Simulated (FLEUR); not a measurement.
## TiMo: single point with PBEsol

TiMo:

```xyz
2
Lattice="1.5095 -2.2360 0.0000 1.5095 2.2360 0.0000 0.0000 0.0000 4.0266" Properties=species:S:1:pos:R:3 pbc="T T T"
Mo    0.0000    0.0000    0.0000
Ti    1.5095    0.0000    2.0133
```

The cell comes from a database or a generator and needn't be the stable form of this composition.

```
Program             : FLEUR MaX-R8.1 (later development tree)
Task                : single point
Functional          : PBEsol
Potentials or basis : all-electron
Basis               : FLAPW
Kmax                : 5 1/bohr
k mesh              : 10 × 10 × 6
Occupations         : fermi-dirac, width 0.05 eV
Spin                : no spin polarisation
```

```
Band gap on the k mesh                                : none (metal or under the smearing width)
Valence electrons inside the program's atomic spheres : Mo 11.91; Ti 9.62 (radii Mo 2.31, Ti 1.96 bohr)
```

Levels at points of the mesh, in eV from the Fermi level:
```csv
k point,band 10,band 11,band 12,band 13,band 14,band 15,band 16,band 17
"(0.00, 0.00, 0.00)",-4.64,-2.28,-0.68,-0.14,1.17,2.79,2.86,3.40
"(0.00, 0.00, 0.50)",-3.83,-1.71,-0.34,0.22,0.93,1.38,1.87,2.43
"(0.00, 0.50, 0.00)",-2.29,-2.01,-1.40,-0.39,0.20,1.98,2.78,3.79
"(0.00, 0.50, 0.50)",-4.51,-2.30,-1.63,2.24,2.86,3.18,3.23,3.81
"(0.50, 0.50, 0.00)",-4.54,-3.90,-2.40,1.63,3.88,4.44,4.49,5.26
"(0.50, 0.50, 0.50)",-3.33,-1.99,-1.41,0.08,1.39,1.41,2.22,4.85
```

Core levels (eV from the Fermi level):
| atom | levels |
| --- | --- |
| 1 Mo | 1s1/2 -19796.4, 2s1/2 -2792.0, 2p1/2 -2568.6, 2p3/2 -2462.1, 3s1/2 -471.4, 3p1/2 -386.4, 3p3/2 -368.9, 3d3/2 -218.6, 3d5/2 -215.2 |
| 2 Ti | 1s1/2 -4855.1, 2s1/2 -529.2, 2p1/2 -440.8, 2p3/2 -435.0 |

Run time: 2.7 min on 1 thread of Arm Neoverse V2 (shared host), peak memory 0.08 GiB.
